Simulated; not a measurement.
Crystal: ZrO2.

```
Zr O
1.0
     3.59610    0.00000    0.00000
     0.00000    3.59610    0.00000
     0.00000    0.00000    5.17700
Zr O
2 4
Direct
  0.50000 0.50000 0.50000
  0.00000 0.00000 0.00000
  0.50000 0.00000 0.79700
  0.50000 0.00000 0.29700
  0.00000 0.50000 0.70300
  0.00000 0.50000 0.20300
```

A run of the program on this cell left the log below. Logs are shortened: lines on timing, memory, paths and dates and some standing lists are left out, and cuts for length are marked.

```text
Warning: RAYON_NUM_THREADS=2 ignored (pool sized by the plan → 2); use --threads N
Engine: dft, x86_64-unknown-linux-gnu
Pseudopotentials: kind: paw
Pseudopotential: Zr, paw, valence charge 12, recommended cutoff 420 eV (normal), Zr.paw
Pseudopotential: O, paw, valence charge 6, recommended cutoff 420 eV (normal), O.paw
Functional definition: PBE
  parameter kappa = 0.804
  parameter beta = 0.06672455060314922
  exchange = pbe_x(kappa = kappa, mu = beta*pi^2/3)
  correlation = pbe_c(beta = beta)
Crystal: 6 atoms, lattice volume = 66.949 Å³
Basis set: ecut = 420 eV, 1297 PW (Γ), exchange–correlation on 50×50×72 points (8 copies of the dense FFT grid, shifted against one another)
Bands: 30, of which v1, the nominal top of the filled ones, is band 24 counted from 1 (23 counted from 0)
Symmetry: 16 space group operations
Space group: P42/nmc (ITA 137), of the structure as read, at distance tolerance 4.1e-5 Å
k-points: 30 of 245
Non-local potential: Zr, projectors of the file, l = 0: 3, l = 1: 2, l = 2: 2, l = 3: 2
Non-local potential: O, projectors of the file, l = 0: 2, l = 1: 2, l = 2: 1
PAW form: soft (Blöchl's): semilocal exchange-correlation on the pseudo side does not see the compensation charge
PAW one-centre angular grid: Zr, 590 points (default); XC on 64 Gauss nodes
PAW one-centre angular grid: O, 110 points (default); XC on 64 Gauss nodes
Initial density: superposition of atomic densities (neutral atoms: chi_scale 0, normalization atom), corrected by the library's trained network
Initial wavefunctions: pseudopotential atomic-orbital guess
Functional: x = pbe(κ = 0.804, μ = 0.2195149727645171), c = pbe(β = 0.06672455060314922)
SCF iter   1: F=—  HF=-10647.804224 eV  |F-HF|=—  |Δ(HF+E_count)|=         —  Δρ=3.24e-3  dr2=1.55e-3  ethr=1.77e-3  ⟨swp⟩=5.8  Hψ=3761  notcnv=0
preconditioner: auto → Resta (q_TF=auto, 2.581 Å⁻¹)  ε∞=4.2  [insulator: Δε(μ)=4.023 eV  Ē_g=16.762 eV  σ=0.014 eV  W_gap=1.00  n_scr=20 (ndim 8)  ℏωp=30.1 eV  f_vac=0.019  D(μ)=0.00/eV (n_scr^D=0)  ε∞_Penn≈4.2]
SCF iter   2: F=—  HF=-10647.804001 eV  |F-HF|=—  |Δ(HF+E_count)|=   2.23e-4  Δρ=1.65e-3  dr2=4.16e-4  ethr=3.22e-6  ⟨swp⟩=2.0  Hψ=1962  notcnv=0  defer=39
SCF iter   3: F=—  HF=-10647.804236 eV  |F-HF|=—  |Δ(HF+E_count)|=   2.35e-4  Δρ=3.10e-4  dr2=3.99e-5  ethr=8.68e-7  ⟨swp⟩=2.0  Hψ=1401  notcnv=0
automatic band count: iteration 3 solves 28 bands in place of 30: the levels show a gap, and the empty bands left out lie too high to hold charge; the band table lists the bands solved (type scf.n_extra_bands for more)
SCF iter   4: F=—  HF=-10647.804266 eV  |F-HF|=—  |Δ(HF+E_count)|=   2.99e-5  Δρ=8.00e-5  dr2=2.20e-6  ethr=8.31e-8  ⟨swp⟩=2.0  Hψ=1320  notcnv=0
iter 5 did not close the SCF: its close was put off for the readings that it lacked (scf_convergence_deferred on its scf_iter line)
SCF iter   5: F=-10647.804268 eV  HF=-10647.804268 eV  |F-HF|=7.16e-8  |Δ(HF+E_count)|=   1.89e-6  Δρ=1.69e-5  dr2=8.45e-8  ethr=4.59e-9  ⟨swp⟩=2.6  Hψ=1501  notcnv=0
SCF iter   6: F=-10647.804268 eV  HF=-10647.804268 eV  |F-HF|=1.05e-8  |Δ(HF+E_count)|=   7.60e-8  Δρ=5.66e-6  dr2=1.08e-8  ethr=1.76e-10  ⟨swp⟩=2.4  Hψ=2936  notcnv=0
SCF 1 converged in 6 iterations: F = -10647.804268 eV  dr2 = 1.08e-8
  greatest PAW one-centre occupation: 0.995 electrons in one spin orbital (limit 2), on the Zr atom at site 1 (counted from 0), in its partial waves of l = 0
SCF converged after 6 iterations
Free energy (F): -10647.804268 eV
Harris-Foulkes:  -10647.804268 eV  (|F-HF|=1.05e-8)
Internal energy: -10647.804268 eV  (E = F + TS)
E sigma→0 (E₀):  -10647.804268 eV
Fermi energy:    13.324887 eV
--- Per-component energies (eV) ---
  E_band       = -136.133582
  E_kinetic    = 1376.648557
  E_local      = -2327.262390  (includes V_loc(G=0)·N_el)
  E_nonlocal   = 342.948495
  E_hartree    = 768.889858
  E_xc         = -624.170087
  E_vxc        = -765.989193  (∫ρ·V_xc dr)
  E_paw        = -6537.998354  (= ΣΔE_a)
  E_vpaw       = -300.270168  (= ΣTr[D̂ρ^β])
  E_aug_tail   = 0.010059  (compensation charges beyond the density's cutoff)
  E_ewald      = -3646.870405
  E_smearing   = -0.000000  (= −TS)
  E_closure    = 0.000000  (closes the sum)
  Σ components = -10647.804268   (vs F -10647.804268, Δ=0.00e0)
--- Forces (eV/Å), atoms counted from 1 ---
  atom   1  Zr     0.00000000     0.00000000     0.00000000
  atom   2  Zr     0.00000000     0.00000000    -0.00000000
  atom   3  O      0.00000000     0.00000000     0.04082262
  atom   4  O      0.00000000     0.00000000     0.04082262
  atom   5  O      0.00000000     0.00000000    -0.04082262
  atom   6  O      0.00000000     0.00000000    -0.04082262
  max |Σ_I F_I| component: 1.39e-17 eV/Å
--- Stress (GPa, compression-positive) ---
        4.961965       0.000000       0.000000
        0.000000       4.961965       0.000000
        0.000000       0.000000       5.904182
  P = ⅓ Tr σ = 5.2760 GPa (52.760 kbar)
--- Band table (eV; the first three rows and the last of 30) ---
  k-point 0: bands = ["-36.1032", "-36.0474", "-14.6747", "-14.1250", "-14.1250", "-13.9998", "-13.9690", "-13.9690", "-6.2794", "-5.0434", "-4.3565", "-4.0508", "6.3127", "6.6427", "6.7844", "6.7844", "8.8564", "8.8564", "10.0443", "10.0443", "10.7765", "11.2026", "11.2026", "11.2038", "15.3341", "15.8583", "16.4435", "16.5867"]
  k-point 1: bands = ["-36.0979", "-36.0528", "-14.6180", "-14.1103", "-14.1103", "-14.0736", "-13.9840", "-13.9840", "-6.1060", "-4.9591", "-4.5633", "-4.1528", "6.6431", "6.8979", "6.8979", "7.0096", "8.4387", "8.4387", "10.1565", "10.3873", "10.3873", "10.6292", "11.2329", "11.2329", "15.4357", "16.0104", "16.4441", "16.4914"]
  k-point 2: bands = ["-36.0840", "-36.0667", "-14.4629", "-14.2559", "-14.0719", "-14.0719", "-14.0231", "-14.0231", "-5.6487", "-5.0658", "-4.7278", "-4.4194", "7.2275", "7.2275", "7.5588", "7.7948", "7.7948", "8.0006", "8.8527", "9.3444", "10.7659", "10.7659", "11.2818", "11.2818", "15.7165", "16.0987", "16.3408", "16.5392"]
  k-point 29: bands = ["-36.0437", "-36.0428", "-14.5495", "-14.5347", "-14.4149", "-14.3857", "-14.1314", "-14.1309", "-4.6376", "-4.6021", "-4.4690", "-4.4143", "6.8701", "6.9369", "7.6695", "7.7637", "8.9378", "9.1404", "9.4478", "9.7489", "10.2162", "10.2462", "11.1186", "11.1825", "16.4215", "16.4422", "16.7614", "16.7739"]
```

Question: What input gives this log?

Answer: Single point with PBE, no spin polarisation. The files as run (others can give the same):

input.yaml
```yaml
crystal:
  lattice:
    - [3.5961, 0.0, 0.0]
    - [0.0, 3.5961, 0.0]
    - [0.0, 0.0, 5.177]
  atoms:
    - { symbol: Zr, position: [0.5, 0.5, 0.5] }
    - { symbol: Zr, position: [0.0, 0.0, 0.0] }
    - { symbol: O, position: [0.5, 0.0, 0.797] }
    - { symbol: O, position: [0.5, 0.0, 0.297] }
    - { symbol: O, position: [0.0, 0.5, 0.703] }
    - { symbol: O, position: [0.0, 0.5, 0.203] }
hamiltonian:
  xc: pbe
  pseudopotentials: { kind: paw }
kpoints:
  mp_grid: { grid: [7, 7, 5] }
scf:
  occupations: { method: gaussian, width: 0.014 }
output:
  forces: true
  stress: true
  eigenvalues: true
```

Potentials or basis: built-in PAW.
Command:
```console
$ dft run input.yaml --threads 2 --pin off --max-ram 5632MiB --backend cpu --events-out ev --progress --plain --runs-dir out
```

Caveat: odd divisions of the mesh miss points on the zone boundary, where band edges often lie, so the gap on the mesh can be too wide; the pressure holds a Pulay correction of +0.7 GPa for the finite cutoff.

Cost: a run of the PBE single point behind this (6 atoms in its input) needed 3.5 s on 2 threads of Intel Xeon at 2.5 GHz (Skylake/Cascade Lake), with a peak memory of 0.38 GiB. The host was shared, so the time is rough. The program was a development build.
